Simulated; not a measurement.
## ZrO2: random displacements

Method: DFT r2SCAN, scalar-relativistic, plane waves, PAW. Settings: plane waves to 500 eV, k-mesh 8×8×8 (Γ-centred), Gaussian smearing 0.05 eV. No spin polarisation. Energies are free energies at this smearing, counted from the undisturbed cell; pressure is positive in compression.

The undisturbed cell (as given, not relaxed at this level; this form isn't the usual structure):

```
Zr O
1.0
    -2.00760    2.00760    5.34589
     2.00760   -2.00760    5.34589
     2.00760    2.00760   -5.34589
Zr O
2 4
Direct
  0.00000 0.00000 0.00000
  0.75000 0.25000 0.50000
  0.79839 0.79839 0.00000
  0.20161 0.20161 0.00000
  0.95161 0.45161 0.50000
  0.54839 0.04839 0.50000
```

The atoms are displaced (Å, in the unstrained cell):

```
atom ux uy uz
 Zr1   0.025  -0.071   0.360
 Zr2  -0.204  -0.076  -0.115
  O3   0.418   0.151   0.167
  O4  -0.104  -0.271  -0.332
  O5   0.041   0.184  -0.156
  O6  -0.176   0.083   0.075
```

The cell is not strained.

What are the energy change, the stress and the forces?

ΔE = 1886.5 meV/atom; stress (xx, yy, zz, yz, xz, xy; compression positive) (25.27, 38.50, 108.29, -3.44, -15.28, -0.31) GPa; gap on the mesh 3.64 eV.
```tsv
atom	Fx (eV/Å)	Fy	Fz
Zr1	2.64	6.51	-34.19
Zr2	9.66	-3.47	2.10
O3	-12.78	0.80	0.75
O4	-1.69	2.84	30.88
O5	2.52	-0.81	3.45
O6	-0.34	-5.87	-2.99
```

Cost: 1 run of about 1.4 core-minutes, on Intel Xeon 6975P-C (Granite Rapids) (shared hosts).